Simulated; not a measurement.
Sr3AsN (Pm-3m) from a database structure, relaxed with r2SCAN in a plane-wave code. It is cubic, Pm-3m (No. 221); conventional cell a = 5.087 Å, 26.33 Å³ an atom. Around Sr lie 2 N at 2.54 Å and 4 As at 3.60 Å; around As lie 12 Sr at 3.60 Å; around N lie 6 Sr at 2.54 Å.

The axes x, y and z are those of this cell:
```
CELL_PARAMETERS angstrom
5.08715 0.00000 0.00000
0.00000 5.08715 0.00000
0.00000 0.00000 5.08715
ATOMIC_POSITIONS crystal
Sr 0.00000 0.50000 0.50000
Sr 0.50000 0.00000 0.50000
Sr 0.50000 0.50000 0.00000
As 0.00000 0.00000 0.00000
N 0.50000 0.50000 0.50000
```

Unstrained: PBE gives a direct gap of 0.469 eV at Γ. The r2SCAN gap is direct at Γ: 0.798 eV. With HSE06 the gap is 1.249 eV and direct, at Γ. Meshes: PBE 6×6×6, r2SCAN 6×6×6, HSE06 4×4×4. Strains are changes of length per length, and xy shears are angles. After each strain the atoms were relaxed again with r2SCAN in this cell and within any symmetry left, so distortions that break it or need a larger cell weren't tested; points keep the names that they have in the unstrained zone. The values are computed, spin-unpolarised, and not measurements.

Problem. Apply isotropic -1.18 % on every length. How far does the gap move, against the unstrained cell?

Solution. PBE: the gap goes from 0.469 to 0.392 eV (-0.078 eV). r2SCAN: the gap goes from 0.798 to 0.716 eV (-0.082 eV). HSE06: the gap goes from 1.249 to 1.185 eV (-0.065 eV). The r2SCAN energy rises by 5.4 meV an atom.

Problem. Apply uniaxial -3.98 % along y, other directions held. How far does the gap move, against the unstrained cell?

Solution. PBE: the gap goes from 0.469 to 0.108 eV (-0.362 eV); so small a gap is at the limit of these settings; with r2SCAN the top three valence levels at Γ, degenerate before, become 1+2 from the top over 290 meV. r2SCAN: the gap goes from 0.798 to 0.420 eV (-0.378 eV). HSE06: the gap goes from 1.249 to 0.927 eV (-0.322 eV). The r2SCAN energy rises by 17.7 meV an atom.

Problem. Estimate what xy shear, engineering strain (angle) +0.73 % does to the gap.

Solution. PBE: the gap goes from 0.469 to 0.464 eV (-0.006 eV); with r2SCAN the top three valence levels at Γ, degenerate before, become 1+1+1 from the top over 11 meV. r2SCAN: the gap goes from 0.798 to 0.792 eV (-0.006 eV). HSE06: the gap goes from 1.249 to 1.242 eV (-0.007 eV). The r2SCAN energy rises by 0.2 meV an atom.

Spin-orbit coupling is left out.

The meshes of the hybrids are coarse, so their gaps aren't converged to the digits shown.

The splittings at Γ are without spin-orbit coupling, which is tenths of an eV in such compounds, regroups them and changes the shifts of the gap.

Wall times with 5 atoms in the input: PBE single point (4 runs), 1.8 to 4 s each; r2SCAN single point (4 runs), 4.5 to 10 s each; HSE06 single point (4 runs), 37 to 61 s each. They ran on 4 threads of Arm Neoverse V1. Launch command: `dft run input.yaml --threads 4 --pin off --max-ram 4608MiB --backend cpu --events-out ev --progress --plain --runs-dir out`. The times give a sense of scale, and aren't a controlled comparison. The hosts were shared with other jobs. The program was a development build.
